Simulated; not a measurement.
Runs of the program on TaSe2. Symmetry: P-3m1, No. 164, trigonal system. Conventional cell: a = 3.510 Å, b = 3.510 Å, c = 6.600 Å, α = 90.00°, β = 90.00°, γ = 120.00°. Ta (site symmetry -3m) has 6 Se at 2.60 Å as nearest neighbours. Se (site symmetry 3m) is surrounded by 3 Ta at 2.60 Å. The cell is a database's computed one.

| task | level | spin | cell | k mesh | cutoff (eV) | smearing | points for each segment of the path | gap on the mesh (eV) | pressure (GPa) | relaxed volume (Å³/atom) | largest force (eV/Å) |
| --- | --- | --- | --- | --- | --- | --- | --- | --- | --- | --- | --- |
| single point | LDA | off | as given | 9 × 9 × 4 | 420 | gaussian 0.1 eV | - | none | -5.0 | - | 0.20 |
| band structure | RPBE | off | as given | 9 × 9 × 4 | 420 | fermi-dirac 0.05 eV | 14 | none | 3.5 | - | 0.40 |
| relaxation of cell and atoms | LDA | off | relaxed | 9 × 9 × 4 | 420 | fermi-dirac 0.05 eV | - | - | 0.0 | 20.42 | - |
| band structure | PBEsol | off | as given | 9 × 9 × 4 | 420 | fermi-dirac 0.05 eV | 14 | none | -2.6 | - | 0.02 |
| single point | PBEsol | off | as given | 9 × 9 × 4 | 420 | gaussian 0.05 eV | - | none | -2.6 | - | 0.03 |
| relaxation of cell and atoms | PBEsol | off | relaxed | 9 × 9 × 4 | 420 | fermi-dirac 0.05 eV | - | none | 0.0 | 21.29 | - |
| single point | r2SCAN | collinear, random start | as given | 9 × 9 × 4 | 500 | fermi-dirac 0.05 eV | - | none | (a) | - | 0.01 |
| band structure | LDA | SOC, no magnetisation | as given | 7 × 7 × 3 | 420 | fermi-dirac 0.05 eV | 14 | none | (b) | - | 0.18 |
| relaxation of cell and atoms | RPBE | off | relaxed | 9 × 9 × 4 | 420 | fermi-dirac 0.05 eV | - | none | 0.0 | 29.96 | - |
| band structure | LDA | off | as given | 9 × 9 × 4 | 420 | fermi-dirac 0.05 eV | 14 | none | -5.0 | - | 0.20 |
| band structure | PBEsol | SOC, no magnetisation | as given | 7 × 7 × 3 | 420 | fermi-dirac 0.05 eV | 14 | none | -2.7 | - | 0.04 |

Alike in all rows: potentials or basis built-in PAW.

Problem. Estimate the missing entries.

Solution. (a) -0.2; (b) -5.1.

Caveats: the PAW data sets come from PBE, with cores solved anew for the run's functional, which leaves a small shift of forces and pressure; this functional lacks dispersion, which binds the layers, so the pressure and a relaxed spacing across them are unreliable (some runs); spin-orbit coupling is left out, which moves the levels of the heavy elements (some runs); the plane-wave basis is chosen anew once the cell has moved, so the energies of steps on either side of that aren't comparable (some runs); the magnetic or orbital state may not be the lowest (some runs); the starting moments weren't kept (some runs); the volume moved by over 15 % (some runs).

A k mesh can miss the band edges, and rows without SOC leave out spin-orbit coupling on Se, Ta.

A gap of «none» marks a metal or a gap under the smearing width.

Runs at the PBE level aren't shown here.

Cost: 11 timed runs behind this (inputs of 3 atoms) took 1.1 to 54 s of wall time each (median 13 s), on 2 threads of various Arm Neoverse and Intel Xeon processors. Of these: LDA single point, 1.1 s; RPBE band structure, 4.5 s; LDA band structure, 5 s; r2SCAN single point, 14 s; RPBE cell relaxation, 34 s; PBEsol band structure with spin-orbit coupling, 54 s. Launch command: `dft run input.yaml --threads 2 --pin off --max-ram 5632MiB --backend cpu --events-out ev --progress --plain --runs-dir out`. The times give a sense of scale, and aren't a controlled comparison. The hosts were shared, and the program was a development build.
